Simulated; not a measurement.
TiPt: pressure against volume per atom

Results calculated with an electronic-structure code, not measured. Periodic Kohn-Sham DFT of a crystal at fixed atoms; pressure and stress are positive in compression; the energy is the free energy less that of spherical unpolarised free atoms; site moments are those in the method's own spheres, positive along +z.

Cell of the first row (space group Pm-3m, No. 221):
```
CELL_PARAMETERS angstrom
3.12680 0.00000 0.00000
0.00000 3.12680 0.00000
0.00000 0.00000 3.12680
ATOMIC_POSITIONS crystal
Ti 0.50000 0.50000 0.50000
Pt 0.00000 0.00000 0.00000
```

Settings of every row: method all-electron PAW; functional PBEsol; relativity scalar; k mesh 10x10x10; filling fermi-dirac; smearing width 0.05 eV; nucleus gaussian.

Atom start moment: 0 on all atoms.

Limits: no spin-orbit coupling on heavy atoms.

```
row  volume per atom (Å³)  pressure (GPa)
  1                15.286            2.86
  2                15.611          -1.472
  3                15.936          -5.337
  4                16.099          -7.106
  5                16.261          -8.777
  6                16.424         -10.351
  7                16.587         -11.835
  8                16.912               ?
  9                17.237         -16.968
```

Question: what pressure should row 8 give?

Worked fit of pressure. Take u = (V_r/V)^(2/3) − 1 with V_r = 16.18 Å³ an atom, which is twice the finite (Eulerian) strain; such expansions in the strain, on which the Birch-Murnaghan equation of state is built, carry the rest volume and the bulk modulus. The shown rows have u = 0.03862, 0.02415, 0.01018, 0.00335, -0.00332, -0.00993, -0.01643, -0.04131. Least squares give pressure = −7.9523 + 249.135 × u + 774.41 × u² + 637 × u³ GPa; a parabola predicts inner rows, each left out in turn, worse (root mean square 0.011 against 0.0055 GPa). The rows lie off it by -0.001, 0.003, -0.002, 0.003, -0.006, -0.001, 0.004, -0.001 (root mean square 0.0031 GPa). The pressure vanishes at u = 0.0292, or V = 15.5 Å³ an atom, and there the bulk modulus at fixed shape and fractions is B = −V dP/dV = (2/3)(1 + u) dP/du = 203 GPa. The withheld row has u = -0.02907, so the fit gives −7.9523 + 249.135 × (-0.02907) + 774.41 × (-0.02907)² + 637 × (-0.02907)³ = -14.556 GPa.

The calculation gave -14.555 GPa. The fit lies 0.001 GPa (0.005 % of the column's range) below it, one unit of the last digit.

Time and hardware: 9 timed runs behind this (inputs of 2 atoms) took 6.2 to 16 s of wall time each (median 6.9 s), on one thread of Arm Neoverse V2. Launch command: `dft run input.yaml --threads 1 --pin off --max-ram 3072MiB --backend cpu --events-out ev --progress --plain --runs-dir out`. The hosts were shared, so the times are rough. The program was a development build.
